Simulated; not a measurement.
# SrBr$_{2}$: course of a relaxation

Level of theory: DFT PBE, scalar-relativistic, plane waves, PAW. (420 eV cutoff, 6×6×6 k-mesh, Gaussian smearing of 0.02 eV, no spin polarisation)

What was changed in SrF2: F → Br on all its sites, cell and atoms relaxed.

Command:

```bash
dft run input.yaml --threads 1 --pin off --max-ram 2560MiB --backend cpu --events-out ev --progress --plain --runs-dir out
```

Input:

```yaml
crystal:
  lattice:
    - [0.0, 3.6745464336, 3.6745464336]
    - [3.6745464336, 0.0, 3.6745464336]
    - [3.6745464336, 3.6745464336, 0.0]
  atoms:
    - { symbol: Sr, position: [0.0, 0.0, 0.0] }
    - { symbol: Br, position: [0.25, 0.25, 0.25] }
    - { symbol: Br, position: [0.75, 0.75, 0.75] }
basis:
  ecutwfc: 420
kpoints:
  mp_grid: { grid: [6, 6, 6] }
hamiltonian:
  xc: pbe
scf:
  occupations: { method: gaussian, width: 0.02 }
output:
  forces: true
  stress: true
  eigenvalues: true
  write_density: true
  write_potential: true
  elf: true
  volumetric_format: npy
relax:
  adjacent_minimum: "off"
  f_tol: 0.01
  max_steps: 60
  cell: { stress_tol: 0.1 }
```

F is the free energy. Steps run on the plane waves of an earlier cell, but the last one, and at times one on the way, on a freshly chosen basis, so a repeated geometry can differ a little in energy.

Steps:

| step | F − F(1) (eV) | largest force component (eV/Å) | V (Å³/atom) | P (GPa) |
| --- | --- | --- | --- | --- |
| 1 | 0.0000 | 0.000 | 33.077 | 1.28 |
| 2 | -0.0158 | 0.000 | 34.300 | 0.16 |
| 3 | -0.0161 | 0.000 | 34.479 | 0.01 |
| 4 | -0.0163 | 0.000 | 34.479 | 0.01 |

Relaxed structure:

```xyz
3
Lattice="0.0000 3.7258 3.7258 3.7258 0.0000 3.7258 3.7258 3.7258 0.0000" Properties=species:S:1:pos:R:3 pbc="T T T"
Sr    0.0000    0.0000    0.0000
Br    1.8629    1.8629    1.8629
Br    5.5886    5.5886    5.5886
```

The structure is cubic, space group Fm-3m (No. 225). Conventional cell: a = 7.452 Å, b = 7.452 Å, c = 7.452 Å, α = 90.00°, β = 90.00°, γ = 90.00°. Sr (site symmetry m-3m) has 8 Br at 3.23 Å as nearest neighbours. Br (site symmetry -43m) is surrounded by 4 Sr at 3.23 Å.

The run converged. The run took 3.7 s on 1 thread of Intel(R) Xeon(R) 6975P-C (Granite Rapids), with other jobs on the host, peak memory 0.37 GiB.